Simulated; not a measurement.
# TiS3 (P2_1/m): relaxation of cell and atoms with PBEsol

Aim: the relaxation of cell and atoms of TiS3 with PBEsol.

All numbers are computed with an electronic-structure code; they aren't measurements. Logs are shortened: lines on timing, memory, paths and dates and some standing lists are left out, and cuts for length are marked.

### 1 The structure

The structure is monoclinic, space group P2_1/m (No. 11). The conventional cell has a = 4.948 Å, b = 3.379 Å, c = 8.748 Å, α = 90.00°, β = 97.62°, γ = 90.00°. Around Ti (site symmetry m) lie 8 S at 2.44 to 2.64 Å. S (site symmetry m) has 1 S at 2.12 Å as nearest neighbours. Around S (site symmetry m) lie 4 Ti at 2.44 to 2.64 Å. S (site symmetry m) has 1 S at 2.12 Å as nearest neighbours.

### 2 Relaxation of cell and atoms, PBEsol, target pressure 30 GPa, at which the enthalpy is minimised

input.yaml

```yaml
crystal:
  lattice:
    - [4.9476, 0.0, 0.0]
    - [0.0, 3.3787, 0.0]
    - [-1.159538379, 0.0, 8.6707107643]
  atoms:
    - { symbol: Ti, position: [0.7128, 0.75, 0.849] }
    - { symbol: Ti, position: [0.2872, 0.25, 0.151] }
    - { symbol: S, position: [0.1117, 0.75, 0.327] }
    - { symbol: S, position: [0.8883, 0.25, 0.673] }
    - { symbol: S, position: [0.2399, 0.75, 0.9486] }
    - { symbol: S, position: [0.7601, 0.25, 0.0514] }
    - { symbol: S, position: [0.5386, 0.75, 0.3236] }
    - { symbol: S, position: [0.4614, 0.25, 0.6764] }
hamiltonian:
  xc: pbesol
  pseudopotentials: { kind: paw }
kpoints:
  mp_grid: { grid: [5, 6, 3] }
scf:
  occupations: { method: fermi_dirac, width: 0.05 }
output:
  forces: true
  stress: true
  eigenvalues: true
relax:
  f_tol: 0.01
  max_steps: 40
  cell: { stress_tol: 0.05, p_target: 30.0 }
```

Potentials or basis: built-in PAW.

The run is started by

```bash
$ dft run input.yaml --threads 4 --pin off --max-ram 11264MiB --backend cpu --events-out ev --progress --plain --runs-dir out
```

Output:

```text
Warning: RAYON_NUM_THREADS=4 ignored (pool sized by the plan → 4); use --threads N
Engine: dft, aarch64-unknown-linux-gnu
Pseudopotentials: kind: paw
Pseudopotential: Ti, paw, valence charge 12, recommended cutoff 420 eV (normal), Ti.paw
Pseudopotential: S, paw, valence charge 6, recommended cutoff 420 eV (normal), S.paw
Functional definition: PBEsol
  exchange = pbesol_x
  correlation = pbesol_c
Crystal: 8 atoms, lattice volume = 144.944 Å³
Basis set: ecut = 420 eV, 2841 PW (Γ), exchange–correlation on 72×48×120 points (8 copies of the dense FFT grid, shifted against one another)
Bands: 38, of which v1, the nominal top of the filled ones, is band 30 counted from 1 (29 counted from 0)
Symmetry: 4 space group operations
Space group: P21/m (ITA 11), of the structure as read, at distance tolerance 5.3e-5 Å
k-points: 32 of 90
Non-local potential: Ti, projectors of the file, l = 0: 3, l = 1: 2, l = 2: 3, l = 3: 1
Non-local potential: S, projectors of the file, l = 0: 2, l = 1: 2, l = 2: 2
PAW form: soft (Blöchl's): semilocal exchange-correlation on the pseudo side does not see the compensation charge
PAW frozen core: Ti, regenerated for the run's functional, and the local potential with it (the file was generated under x = pbe(κ = 0.804, μ = 0.2195149727645171), c = pbe(β = 0.06672455060314922))
PAW frozen core: S, regenerated for the run's functional, and the local potential with it (the file was generated under x = pbe(κ = 0.804, μ = 0.2195149727645171), c = pbe(β = 0.06672455060314922))
PAW one-centre angular grid: Ti, 590 points (default); XC on 64 Gauss nodes
PAW one-centre angular grid: S, 110 points (default); XC on 64 Gauss nodes
Initial density: superposition of atomic densities (neutral atoms: chi_scale 0, normalization atom), corrected by the library's trained network
Initial wavefunctions: pseudopotential atomic-orbital guess
Functional: x = pbesol(κ = 0.804, μ = 0.12345679012345678), c = pbesol(β = 0.046)
SCF iter   1: F=—  HF=-10265.602046 eV  |F-HF|=—  |Δ(HF+E_count)|=         —  Δρ=7.05e-3  dr2=2.04e-1  ethr=1.77e-3  ⟨swp⟩=6.0  Hψ=5202  notcnv=0  defer=2
preconditioner: auto → Resta (q_TF=auto, 2.355 Å⁻¹)  ε∞=8.1  [insulator: Δε(μ)=0.256 eV  Ē_g=7.700 eV  σ=0.050 eV  W_gap=0.84  n_scr=30 (ndim 8)  ℏωp=20.5 eV  f_vac=0.002  D(μ)=0.21/eV (n_scr^D=0)  ε∞_Penn≈8.1]
SCF iter   2: F=—  HF=-10265.586166 eV  |F-HF|=—  |Δ(HF+E_count)|=   1.59e-2  Δρ=3.61e-3  dr2=5.62e-2  ethr=3.40e-4  ⟨swp⟩=2.0  Hψ=1634  notcnv=0  defer=44
SCF iter   3: F=—  HF=-10265.580943 eV  |F-HF|=—  |Δ(HF+E_count)|=   5.22e-3  Δρ=6.04e-4  dr2=8.37e-4  ethr=9.36e-5  ⟨swp⟩=2.2  Hψ=1614  notcnv=0  defer=53
SCF iter   4: F=—  HF=-10265.580870 eV  |F-HF|=—  |Δ(HF+E_count)|=   7.28e-5  Δρ=1.52e-4  dr2=2.62e-5  ethr=1.39e-6  ⟨swp⟩=2.1  Hψ=1853  notcnv=0  defer=53
SCF iter   5: F=—  HF=-10265.580864 eV  |F-HF|=—  |Δ(HF+E_count)|=   6.55e-6  Δρ=4.36e-5  dr2=3.02e-6  ethr=4.36e-8  ⟨swp⟩=2.5  Hψ=2205  notcnv=0  defer=53
SCF iter   6: F=—  HF=-10265.580864 eV  |F-HF|=—  |Δ(HF+E_count)|=   9.06e-7  Δρ=1.10e-5  dr2=2.69e-7  ethr=5.04e-9  ⟨swp⟩=2.2  Hψ=1752  notcnv=0  defer=53
[... 172 lines left out ...]
  E_xc         = -789.167036
  E_vxc        = -792.526549  (∫ρ·V_xc dr)
  E_paw        = -5551.153729  (= ΣΔE_a)
  E_vpaw       = -372.242152  (= ΣTr[D̂ρ^β])
  E_aug_tail   = 0.000251  (compensation charges beyond the density's cutoff)
  E_ewald      = -3993.550015
  E_core_change = 0.650464  (= ΣΔE_core)
  E_smearing   = -0.007665  (= −TS)
  E_closure    = 0.000000  (closes the sum)
  Σ components = -10263.191702   (vs F -10263.191702, Δ=0.00e0)
--- Forces (eV/Å), atoms counted from 1 ---
  atom   1  Ti    -0.00124871     0.00000000     0.00085360
  atom   2  Ti     0.00124871    -0.00000000    -0.00085360
  atom   3  S      0.00060721    -0.00000000    -0.00034004
  atom   4  S     -0.00060721     0.00000000     0.00034004
  atom   5  S      0.00048258    -0.00000000    -0.00564497
  atom   6  S     -0.00048258     0.00000000     0.00564497
  atom   7  S     -0.00116554     0.00000000    -0.00167404
  atom   8  S      0.00116554    -0.00000000     0.00167404
  max |Σ_I F_I| component: 6.51e-19 eV/Å
--- Stress (GPa, compression-positive) ---
       30.011206      -0.000000      -0.013400
       -0.000000      30.043529      -0.000000
       -0.013400      -0.000000      30.030433
  P = ⅓ Tr σ = 30.0284 GPa (300.284 kbar)
--- Band table (eV; the first three rows and the last of 32) ---
  k-point 0: bands = ["-42.9779", "-42.9746", "-19.5294", "-19.4847", "-19.3880", "-19.3877", "-19.3810", "-19.3672", "-4.3844", "-2.8060", "-1.5495", "1.3822", "2.5105", "2.5969", "4.5116", "4.7492", "6.5225", "6.6445", "7.6722", "9.5422", "9.6141", "10.4259", "10.4934", "11.7905", "12.2090", "12.5527", "12.6471", "12.8373", "13.0504", "13.6049", "14.1116", "14.1847", "15.8343", "16.1234", "16.4264", "16.9940", "17.0231", "17.0403"]
  k-point 1: bands = ["-42.9779", "-42.9746", "-19.5285", "-19.4857", "-19.3880", "-19.3877", "-19.3810", "-19.3672", "-4.2635", "-3.1942", "-1.1292", "1.2657", "2.5170", "2.5760", "4.4990", "4.7715", "5.7892", "6.6418", "8.8263", "9.4788", "9.9033", "10.3108", "10.7838", "11.5989", "11.8365", "12.2887", "12.6616", "12.8177", "12.9638", "13.3068", "13.8161", "14.3214", "15.7785", "16.0974", "16.8882", "16.9590", "16.9908", "17.0042"]
  k-point 2: bands = ["-42.9719", "-42.9689", "-19.5137", "-19.4819", "-19.4515", "-19.4502", "-19.3777", "-19.3599", "-4.0907", "-2.6517", "-1.3072", "1.4310", "2.7030", "2.7779", "4.6561", "4.7894", "6.5793", "6.9322", "7.0632", "8.5531", "8.8826", "10.2907", "10.4908", "11.4832", "11.8049", "12.0796", "12.2804", "12.3346", "12.5291", "12.5351", "14.0687", "14.8216", "15.7566", "15.7805", "16.4389", "16.6776", "16.8680", "17.1035"]
  k-point 31: bands = ["-42.9525", "-42.9525", "-19.6578", "-19.6578", "-19.4547", "-19.4547", "-19.3529", "-19.3529", "-1.7651", "-1.7651", "0.2770", "0.2770", "0.6351", "0.6351", "5.8610", "5.8610", "6.5879", "6.5879", "8.4175", "8.4175", "9.3042", "9.3042", "9.8479", "9.8479", "10.6472", "10.6472", "11.3841", "11.3841", "11.9716", "11.9716", "14.4541", "14.4541", "15.5312", "15.5312", "16.1626", "16.1626", "16.3433", "16.3433"]
--- Relaxed structure (12 steps of the walk, 11 accepted, 1 SCFs on fresh bases) ---
  F+E_penalty+E_count = -10263.19170166 eV   max|allowed force component| = 5.645e-3 eV/Å   (the final SCF, on the basis selected at the relaxed cell)
  cell:  # Å, volume = 105.0798 Å³
    - [4.408585094218738, 1.3657707171534958e-18, -0.012301768985691958]
    - [9.32680394948362e-19, 3.108749517718636, 7.338353605395336e-17]
    - [-1.054771746826366, 1.8800305954128122e-16, 7.670099910344468]
  atoms:
    - { symbol: Ti, position: [0.7061300024812512, 0.7499999999999999, 0.820155749419072] }
    - { symbol: Ti, position: [0.29386999751874876, 0.25, 0.17984425058092796] }
    - { symbol: S, position: [0.06796368358553498, 0.7499999999999999, 0.3543550556741906] }
    - { symbol: S, position: [0.9320363164144648, 0.25, 0.6456449443258095] }
    - { symbol: S, position: [0.23702427633467907, 0.7499999999999998, 0.9464266134742386] }
    - { symbol: S, position: [0.7629757236653208, 0.25, 0.053573386525761685] }
    - { symbol: S, position: [0.6026346148113546, 0.7499999999999999, 0.3512436077808884] }
    - { symbol: S, position: [0.3973653851886454, 0.25, 0.6487563922191116] }
```

Wall time 33 s (4 threads of Arm Neoverse V2, shared host); peak memory 0.56 GiB.

What came out:

| Property | Result |
| --- | --- |
| Free energy | -10263.1917 eV |
| Relaxed volume | 13.13 Å³/atom |
| Relaxed cell | a = 4.409 Å, b = 3.109 Å, c = 7.742 Å, α = 90.00°, β = 97.99°, γ = 90.00° |
| Space group after relaxing (to 0.05 Å) | P2_1/m (No. 11) |
| Energy change on relaxing (the enthalpy is what falls) | +298.6 meV/atom |
| Ionic steps | 12 |
| Pressure after relaxing | 30.0 GPa |
| Largest force after relaxing | 0.006 eV/Å |
| Band gap on the k mesh | none (metal or under the smearing width) |

Forces on the atoms (eV/Å):
```
Ti  -0.001  0.000  0.001
Ti   0.001  0.000 -0.001
S    0.001  0.000  0.000
S   -0.001  0.000  0.000
S    0.000  0.000 -0.006
S    0.000  0.000  0.006
S   -0.001  0.000 -0.002
S    0.001  0.000  0.002
```

The path:
| step | energy change (eV) | largest force (eV/Å) | volume (Å³) |
| --- | --- | --- | --- |
| 1 | 0.0000 | 1.1217 | 144.94 |
| 2 | 0.4916 | 0.7162 | 125.27 |
| 3 | 1.8668 | 0.8869 | 110.29 |
| 4 | 2.5725 | 0.4637 | 105.39 |
| 5 | 2.5254 | 0.4299 | 105.32 |
| 6 | 2.3748 | 0.3880 | 105.93 |
| 7 | 2.3055 | 0.3313 | 106.11 |
| 8 | 2.3690 | 0.4833 | 105.39 |
| 9 | 2.3954 | 0.1252 | 105.03 |
| 10 | 2.3852 | 0.0305 | 105.08 |
| 11 | 2.3857 | 0.0053 | 105.08 |
| 12 | 2.3892 | 0.0057 | 105.08 |

Final structure:
```
CELL_PARAMETERS angstrom
4.40859 0.00000 -0.01230
0.00000 3.10875 0.00000
-1.05477 0.00000 7.67010
ATOMIC_POSITIONS crystal
Ti 0.70613 0.75000 0.82016
Ti 0.29387 0.25000 0.17984
S 0.06796 0.75000 0.35436
S 0.93204 0.25000 0.64564
S 0.23702 0.75000 0.94643
S 0.76298 0.25000 0.05357
S 0.60263 0.75000 0.35124
S 0.39737 0.25000 0.64876
```

Caveat: the volume moved by over 15 %; the plane-wave basis is chosen anew once the cell has moved, so the energies of steps on either side of that aren't comparable; this functional lacks dispersion, which binds the layers, so the pressure and a relaxed spacing across them are unreliable; the PAW data sets come from PBE, with cores solved anew for the run's functional, which leaves a small shift of forces and pressure.
